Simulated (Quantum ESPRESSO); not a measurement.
**LaS under changes of volume**

One of the cells (43.137 Å³/atom); the others are scaled copies at fixed shape and fractional positions:

```
CELL_PARAMETERS angstrom
4.04815 0.00000 0.00000
0.00000 4.04815 0.00000
0.00000 0.00000 10.52912
ATOMIC_POSITIONS crystal
La 0.50000 0.00000 0.37841
La 0.00000 0.50000 0.62159
S 0.00000 0.50000 0.34544
S 0.50000 0.00000 0.65456
```

| Item | Value |
| --- | --- |
| Program | Quantum ESPRESSO 7.5 |
| Functional | PBE |
| Potentials or basis | SSSP 1.3 efficiency PBE |
| Cutoff | 748 eV |
| Density cutoff | 5987 eV |
| k mesh | 7 × 7 × 3 |
| Occupations | fermi-dirac, width 0.05 eV |
| Spin | no spin polarisation |

```csv
volume (Å³/atom),energy over the lowest point (meV/atom),largest force (eV/Å)
41.376,?,?
42.256,12.61,0.235
43.137,3.59,0.127
44.017,0.00,0.028
44.897,1.29,0.118
```

**Question.** What does the run at 41.376 Å³/atom give?

**Answer.** Energy over the lowest point 27.69 meV/atom; largest force 0.352 eV/Å.

Worked out: A Birch-Murnaghan fit of order 2 (a polynomial in V^(-2/3)) to the other rows has its minimum at 44.21 Å³/atom with B0 = V·E''(V) = 44 GPa at fixed shape and positions, which overstates the stiffness. It gives 27.59 meV/atom at 41.376 Å³/atom, against the run's 27.69.

Energies are extrapolated to zero smearing.

Time and hardware: 5 timed runs behind this (PBE single point; inputs of 4 atoms) took 3.8 to 4.5 min of wall time each (median 4 min), on one thread of Arm Neoverse V2. Launch command: `OMP_NUM_THREADS=1 pw.x -in pw.in > pw.out`. The hosts were shared, so the times are rough.
